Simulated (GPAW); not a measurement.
Set up this calculation in GPAW 26.7.0, as an ASE script.

* Task: relaxation of cell and atoms
* Functional: PBEsol
* Potentials or basis: PAW data sets generated in the run's folder for this functional
* Cutoff: 600 eV
* Basis: pw
* k mesh: 5 × 5 × 4
* Occupations: fermi-dirac, width 0.05 eV
* Spin: no spin polarisation
* Target pressure: 5 GPa
* Maxiter: 150
* Optimizer: BFGS
* Fmax: 0.02 eV/Å
* Max steps: 60
* Target pressure: 5 GPa
* Convergence: density=1e-05 forces=0.0001

Al3Cu2:

```
Cu Al
1.0
     4.09195    0.00000    0.00000
    -2.04598    3.54373    0.00000
     0.00000    0.00000    4.99278
Cu Al
2 3
Direct
  0.66667 0.33333 0.16049
  0.33333 0.66667 0.83951
  0.66667 0.33333 0.65007
  0.33333 0.66667 0.34993
  0.00000 0.00000 0.00000
```

The cell comes from a database or a generator and needn't be the stable form of this composition.

The input as run:

run.py

```python
from ase import Atoms
from ase.filters import FrechetCellFilter
from ase.io import write
from ase.optimize import BFGS
from ase.units import GPa
from gpaw import GPAW, PW, setup_paths

setup_paths.insert(0, '.')

atoms = Atoms(['Cu', 'Cu', 'Al', 'Al', 'Al'],
              cell=[[4.0919516368, 0.0, 0.0],
                    [-2.0459758184, 3.5437340685, 0.0],
                    [0.0, 0.0, 4.9927787]],
              scaled_positions=[[0.6666666667, 0.3333333333, 0.16048787],
                                [0.3333333333, 0.6666666667, 0.83951213],
                                [0.6666666667, 0.3333333333, 0.65007465],
                                [0.3333333333, 0.6666666667, 0.34992535],
                                [0.0, 0.0, 0.0]],
              pbc=True)

calc = GPAW(mode=PW(600),
            xc='PBEsol',
            kpts={'size': (5, 5, 4), 'gamma': True},
            occupations={'name': 'fermi-dirac', 'width': 0.05},
            nbands=32,
            convergence={'density': 1e-05, 'forces': 0.0001},
            maxiter=150,
            txt='gpaw.txt')
atoms.calc = calc
opt = BFGS(FrechetCellFilter(atoms, scalar_pressure=5 * GPa), trajectory='relax.traj', logfile='-')
done = opt.run(fmax=0.02, steps=60)
calc.write('gs.gpw')
write('result.traj', atoms)
print('Converged:', done)
print('Cell:', atoms.cell.cellpar().round(4))
print('Volume:', round(atoms.get_volume(), 4))
print(atoms.get_scaled_positions().round(5))
```

Potentials or basis: PAW data sets generated in the run's folder for this functional, pw.

Run with:

```console
$ gpaw-setup -f PBEsol Al Cu
$ OMP_NUM_THREADS=1 python run.py
```

It gave:

* Relaxed volume: 14.00 Å³/atom
* Relaxed cell: a = 4.044 Å, b = 4.044 Å, c = 4.943 Å, α = 90.00°, β = 90.00°, γ = 120.00°
* Space group after relaxing (to 0.05 Å): P-3m1 (No. 164)
* Energy change on relaxing (the enthalpy is what falls): +8.2 meV/atom
* Ionic steps: 6
* Pressure after relaxing: 5.0 GPa
* Largest force after relaxing: 0.013 eV/Å
* Band gap on the k mesh: none (metal or under the smearing width)

Caveat: with this Cu data set, volumes or pressures lay over 1.5 % or 2 GPa off other programs in two to four cells of ten; the real-space grid changes only in steps as the cell moves.

Run time: 100 s on 1 thread of Intel(R) Xeon(R) Platinum 8488C (Sapphire Rapids) (shared host), peak memory 0.26 GiB.
